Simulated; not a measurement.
A plane-wave DFT run (scalar-relativistic PAW potentials unless the input names others): input and command.

```yaml
crystal:
  lattice:
    - [0.0, -2.7234129139, -2.7234129139]
    - [0.0, 2.7234129139, -2.7234129139]
    - [5.4468258278, 0.0, 0.0]
  atoms:
    - { symbol: Si, position: [0.0, 0.5, 0.75] }
    - { symbol: Si, position: [0.5, 0.0, 0.25] }
    - { symbol: Si, position: [0.0, 0.5, 0.25] }
    - { symbol: Si, position: [0.5, 0.0, 0.75] }
    - { symbol: Ni, position: [0.0, 0.0, 0.0] }
    - { symbol: Ni, position: [0.5, 0.5, 0.5] }
basis:
  ecutwfc: 420
kpoints:
  mp_grid: { grid: [10, 10, 6] }
hamiltonian:
  xc: pbe
  pseudopotentials: { kind: nc }
scf:
  occupations: { method: gaussian, width: 0.15 }
  max_iter: 80
output:
  forces: true
  eigenvalues: true
  stress: true
magnetization:
  spin_polarized: true
  spin_orbit: true
```

```bash
dft run input.yaml --threads 2 --pin off --max-ram 5120MiB --backend cpu --events-out ev --progress --plain --runs-dir out
```

Problem. What will the program do with this input?

Solution. The program refuses it, because of spin-orbit coupling on scalar files and without noncollinear: true (magnetization: not typed → {"spin_polarized": true, "spin_orbit": true}; hamiltonian.pseudopotentials: not typed → {"kind": "nc"}). Without those keys it is accepted.

Abridged log:
```
Error: 2 input errors — fix all and re-run
  1. inconsistent input (magnetization.spin_orbit, magnetization.noncollinear): true requires noncollinear: true — spin–orbit coupling acts on 2-spinor wavefunctions; set both flags
  2. inconsistent input (magnetization.spin_orbit, hamiltonian.pseudopotentials.kind): true requires a fully-relativistic hamiltonian.pseudopotentials.kind (nc_fr or paw_fr), or kind: all_electron without datasets and paw, which then solves Dirac's equation on LAPW. paw_fr resolves this project's PAW files (source: dft) by j as it reads them
```